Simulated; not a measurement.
Input, command and steps of a relaxation.

```yaml
crystal:
  lattice:
    - [4.7802, 0.0, 0.0]
    - [0.0, 5.968, 0.0]
    - [0.0, 0.0, 5.1843]
  atoms:
    - { symbol: Ag, position: [0.0, 0.75, 0.3369] }
    - { symbol: Ag, position: [0.0, 0.25, 0.3369] }
    - { symbol: Ag, position: [0.5, 0.25, 0.6631] }
    - { symbol: Ag, position: [0.5, 0.75, 0.6631] }
    - { symbol: Ag, position: [0.5, 0.0, 0.1723] }
    - { symbol: Ag, position: [0.0, 0.5, 0.8277] }
    - { symbol: Sn, position: [0.0, 0.0, 0.8313] }
    - { symbol: Sn, position: [0.5, 0.5, 0.1687] }
basis:
  ecutwfc: 420
kpoints:
  mp_grid: { grid: [4, 4, 4] }
hamiltonian:
  xc: pbe
scf:
  occupations: { method: gaussian, width: 0.1 }
  lower_state_search: "off"
output:
  forces: true
  stress: true
  eigenvalues: true
relax:
  adjacent_minimum: "off"
  f_tol: 0.04
  max_steps: 70
  cell: { stress_tol: 0.4 }
```

```bash
dft run input.yaml --threads 1 --pin off --max-ram 2560MiB --backend cpu --events-out ev --progress --plain --runs-dir out
```

The calculation used DFT PBE, scalar-relativistic, plane waves, PAW.

Of 5 frames 5 are shown, positions in Å and forces in eV/Å; the SCF threshold varies from step to step. Steps run on the plane waves of an earlier cell, with a Pulay correction in the pressure. The basis is chosen afresh for the last frame, the zero of the energies, and at times for earlier ones too; energy and pressure step there, also at an unchanged geometry.

```xyz
8
Lattice="4.7802 0.0000 0.0000 0.0000 5.9680 0.0000 0.0000 0.0000 5.1843" Properties=species:S:1:pos:R:3:forces:R:3 pbc="T T T" step=1 free_energy_over_end_meV_per_atom=13.66 pressure_GPa=4.25
Ag    0.0000    4.4760    1.7466    0.0000    0.0035    0.0068
Ag    0.0000    1.4920    1.7466    0.0000   -0.0035    0.0068
Ag    2.3901    1.4920    3.4377    0.0000    0.0035   -0.0068
Ag    2.3901    4.4760    3.4377    0.0000   -0.0035   -0.0068
Ag    2.3901    0.0000    0.8933    0.0000    0.0000    0.0179
Ag    0.0000    2.9840    4.2910    0.0000    0.0000   -0.0179
Sn    0.0000    0.0000    4.3097    0.0000    0.0000    0.0327
Sn    2.3901    2.9840    0.8746    0.0000    0.0000   -0.0327
8
Lattice="4.8752 0.0000 0.0000 0.0000 6.2527 0.0000 0.0000 0.0000 5.3668" Properties=species:S:1:pos:R:3:forces:R:3 pbc="T T T" step=2 free_energy_over_end_meV_per_atom=14.03 pressure_GPa=-3.67
Ag    0.0000    4.6901    1.8152    0.0000    0.0239    0.0007
Ag    0.0000    1.5626    1.8152    0.0000   -0.0239    0.0007
Ag    2.4376    1.5637    3.5517    0.0000    0.0239   -0.0007
Ag    2.4376    4.6890    3.5517    0.0000   -0.0239   -0.0007
Ag    2.4376    0.0000    0.9466    0.0000    0.0000    0.0267
Ag    0.0000    3.1263    4.4202    0.0000    0.0000   -0.0267
Sn    0.0000    0.0000    4.4652    0.0000    0.0000    0.0476
Sn    2.4376    3.1263    0.9016    0.0000    0.0000   -0.0476
8
Lattice="4.8015 0.0000 0.0000 0.0000 6.1540 0.0000 0.0000 0.0000 5.2890" Properties=species:S:1:pos:R:3:forces:R:3 pbc="T T T" step=3 free_energy_over_end_meV_per_atom=1.04 pressure_GPa=-0.59
Ag    0.0000    4.6169    1.7856    0.0000    0.0103   -0.0013
Ag    0.0000    1.5371    1.7856    0.0000   -0.0103   -0.0013
Ag    2.4007    1.5399    3.5034    0.0000    0.0103    0.0013
Ag    2.4007    4.6141    3.5034    0.0000   -0.0103    0.0013
Ag    2.4007    0.0000    0.9293    0.0000    0.0000    0.0168
Ag    0.0000    3.0770    4.3597    0.0000    0.0000   -0.0168
Sn    0.0000    0.0000    4.4056    0.0000    0.0000    0.0247
Sn    2.4007    3.0770    0.8834    0.0000    0.0000   -0.0247
8
Lattice="4.7567 0.0000 0.0000 0.0000 6.1739 0.0000 0.0000 0.0000 5.2883" Properties=species:S:1:pos:R:3:forces:R:3 pbc="T T T" step=4 free_energy_over_end_meV_per_atom=0.31 pressure_GPa=-0.02
Ag    0.0000    4.6349    1.7841    0.0000   -0.0056   -0.0057
Ag    0.0000    1.5390    1.7841    0.0000    0.0056   -0.0057
Ag    2.3784    1.5479    3.5043    0.0000   -0.0056    0.0057
Ag    2.3784    4.6260    3.5043    0.0000    0.0056    0.0057
Ag    2.3784    0.0000    0.9384    0.0000    0.0000   -0.0015
Ag    0.0000    3.0870    4.3499    0.0000    0.0000    0.0015
Sn    0.0000    0.0000    4.4105    0.0000    0.0000    0.0126
Sn    2.3784    3.0870    0.8778    0.0000    0.0000   -0.0126
8
Lattice="4.7567 0.0000 0.0000 0.0000 6.1739 0.0000 0.0000 0.0000 5.2883" Properties=species:S:1:pos:R:3:forces:R:3 pbc="T T T" step=5 free_energy_over_end_meV_per_atom=0.00 pressure_GPa=-0.03
Ag    0.0000    4.6349    1.7841    0.0000   -0.0057   -0.0057
Ag    0.0000    1.5390    1.7841    0.0000    0.0057   -0.0057
Ag    2.3784    1.5479    3.5043    0.0000   -0.0057    0.0057
Ag    2.3784    4.6260    3.5043    0.0000    0.0057    0.0057
Ag    2.3784    0.0000    0.9384    0.0000    0.0000   -0.0017
Ag    0.0000    3.0870    4.3499    0.0000    0.0000    0.0017
Sn    0.0000    0.0000    4.4105    0.0000    0.0000    0.0125
Sn    2.3784    3.0870    0.8778    0.0000    0.0000   -0.0125
```

The run took 110 s on 1 thread of Arm Neoverse V1, with other jobs on the host, peak memory 0.56 GiB.

The k mesh is coarse.